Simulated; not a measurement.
## Gradients around a point defect in SnO2 with Nb replacing Sn

Defect: Nb replacing Sn, cell charge +1, 36 atoms; a supercell of SnO2 (rutile type, P4_2/mnm) built from a refined structure from the COD, with the ions relaxed around the defect (PBE).

```cif
data_NbSn11O24
_symmetry_space_group_name_H-M 'Pmmm'
_symmetry_Int_Tables_number 47
_cell_length_a 6.7005
_cell_length_b 6.7005
_cell_length_c 9.5595
_cell_angle_alpha 90.000
_cell_angle_beta 90.000
_cell_angle_gamma 90.000
loop_
_atom_site_label
_atom_site_type_symbol
_atom_site_symmetry_multiplicity
_atom_site_Wyckoff_symbol
_atom_site_fract_x
_atom_site_fract_y
_atom_site_fract_z
Nb Nb 1 a 0.0000 0.0000 0.0000
Sn2 Sn 2 q 0.0000 0.0000 0.3345
Sn4 Sn 1 f 0.5000 0.5000 0.0000
Sn5 Sn 2 t 0.5000 0.5000 0.3331
Sn7 Sn 2 s 0.5000 0.0000 0.1669
Sn8 Sn 1 d 0.5000 0.0000 0.5000
Sn10 Sn 2 r 0.0000 0.5000 0.1661
Sn11 Sn 1 g 0.0000 0.5000 0.5000
O13 O 2 i 0.2991 0.0000 0.0000
O14 O 4 w 0.3037 0.0000 0.3320
O16 O 2 k 0.8056 0.5000 0.0000
O17 O 4 x 0.8062 0.5000 0.3317
O19 O 4 v 0.5000 0.3042 0.1658
O20 O 2 p 0.5000 0.3050 0.5000
O22 O 4 u 0.0000 0.8100 0.1591
O23 O 2 n 0.0000 0.8049 0.5000
```

One atom of each set is listed.

Method: Kohn–Sham DFT, PBE, plane waves and PAW (field gradients read without the response of the frozen cores, which leaves them typically 4 to 6 % off), scalar-relativistic, 420 eV cutoff, Γ-centred 4×4×3 k-points, Fermi–Dirac smearing 0.01 eV, cell charge +1.

C_Q = eQV_zz/h, which is 24.18 MHz for Q = 1 b and V_zz = 10²¹ V/m²; η = (V_xx − V_yy)/V_zz.

Moments used: Q(93Nb) = -320.0 mb; Q(17O) = -25.58 mb. A dash for C_Q marks nuclei without such a moment.

(1) List the sites by distance from the defect with their parameters.

Results:

(1) The run is not spin-polarised.

| site | atoms alike | distance (Å) | V_zz (10²¹ V/m²) | η | C_Q (MHz) |
| --- | --- | --- | --- | --- | --- |
| Nb | 1 | 0.00 | -6.96 | 0.99 | 53.9 |
| O22 | 4 | 1.98 | -6.14 | 0.80 | 3.80 |
| O13 | 2 | 2.00 | -7.24 | 0.25 | 4.48 |
| Sn2 | 2 | 3.20 | 6.13 | 0.42 | – |
| O16 | 2 | 3.59 | -11.09 | 0.12 | 6.86 |
| Sn10 | 2 | 3.71 | -7.12 | 0.25 | – |
| Sn7 | 2 | 3.71 | 5.69 | 0.23 | – |
| O14 | 4 | 3.77 | -11.32 | 0.26 | 7.00 |
| O19 | 4 | 4.23 | -10.99 | 0.23 | 6.80 |
| Sn8 | 1 | 5.84 | 6.21 | 0.09 | – |
| O20 | 2 | 6.18 | -11.13 | 0.19 | 6.88 |

The nearest sites are listed, then the nearest (where missing) and the farthest of each element: 11 of 16 sites, with |V_zz| up to 11.17 on the others.

In the pure host the sites of O and Sn aren't cubic and carry a gradient already, which isn't given here, so their values aren't the defect's effect alone.

The impurity has 6 O at 1.98–2.00 Å.

The defect repeats with the cell of 36 atoms, so it feels its images. O16, Sn10, Sn7, O19, Sn8 and O20 lie about as near to a second image as to the first, so V_zz and η there (zeros too) aren't those beside a lone defect. The relaxation keeps the site symmetry mmm of the start, so the impurity can't leave its site; a start off the site could end lower. A uniform background compensates the cell's charge. Without spin–orbit coupling (the program notes it for Nb and Sn) the gradients can shift by some per cent, and by up to a factor of two, as the program warns. The cell keeps the host's lattice, and with the defect in it the PBE pressure is 10 GPa (in a charged cell this depends on the convention for the mean potential). Where η is near 1 the sign of V_zz means little.

Timing: the run behind this (36 atoms in its input) took 94 s on 4 threads of Intel Xeon Platinum 8488C (Sapphire Rapids), with a peak memory of 2.6 GiB. The command was `dft run input.yaml --threads 4 --pin off --max-ram 8192MiB --backend cpu --events-out ev --progress --plain --runs-dir out`. The machine was shared with other jobs. The program was a development build.
